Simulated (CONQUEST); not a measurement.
## In2Au under changes of volume

One of the cells (22.907 Å³/atom); the others are scaled copies at fixed shape and fractional positions:

```xyz
6
Lattice="4.5976 0.0000 0.0000 0.0000 4.5976 0.0000 0.0000 0.0000 6.5020" Properties=species:S:1:pos:R:3 pbc="T T T"
Au    0.0000    0.0000    0.0000
Au    2.2988    2.2988    3.2510
In    0.0000    2.2988    1.6255
In    2.2988    0.0000    4.8765
In    0.0000    2.2988    4.8765
In    2.2988    0.0000    1.6255
```

| Quantity | Value |
| --- | --- |
| Program | CONQUEST 1.3 |
| Functional | PBEsol |
| Potentials or basis | PseudoDojo NC PBEsol, DZP, grid of 48 × 48 × 64 points |
| k mesh | 6 × 6 × 4 |
| Occupations | fermi-dirac, width 0.05 eV |
| Spin | no spin polarisation |

```tsv
volume (Å³/atom)	energy over the lowest point (meV/atom)	pressure (GPa)
21.532	53.13	8.8
21.990	31.89	6.3
22.448	16.56	4.5
22.907	6.22	2.6
23.365	?	?
23.823	0.00	-0.1
24.281	2.26	-1.6
```

**Question.** What does the run at 23.365 Å³/atom give?

**Answer.** Energy over the lowest point 1.09 meV/atom; pressure 1.0 GPa.

Worked out: A Birch-Murnaghan fit of order 3 (a polynomial in V^(-2/3)) to the other rows has its minimum at 23.74 Å³/atom with B0 = V·E''(V) = 68 GPa and B' = 5.3. It gives 1.05 meV/atom at 23.365 Å³/atom, against the run's 1.09, and -dE/dV = 1.1 GPa, against 1.0.

Energies are extrapolated to zero smearing.

Caveats: the basis of atomic orbitals isn't converged, which shifts pressures, moduli and gaps; the run breaks the cell's symmetry a little.

Cost: 7 timed runs behind this (PBEsol equation of state) took 90 s to 1.8 min of wall time each (median 94 s), on one thread of Intel Xeon 6975P-C (Granite Rapids). Launch command: `OMP_NUM_THREADS=1 Conquest`. The hosts were shared with other jobs.
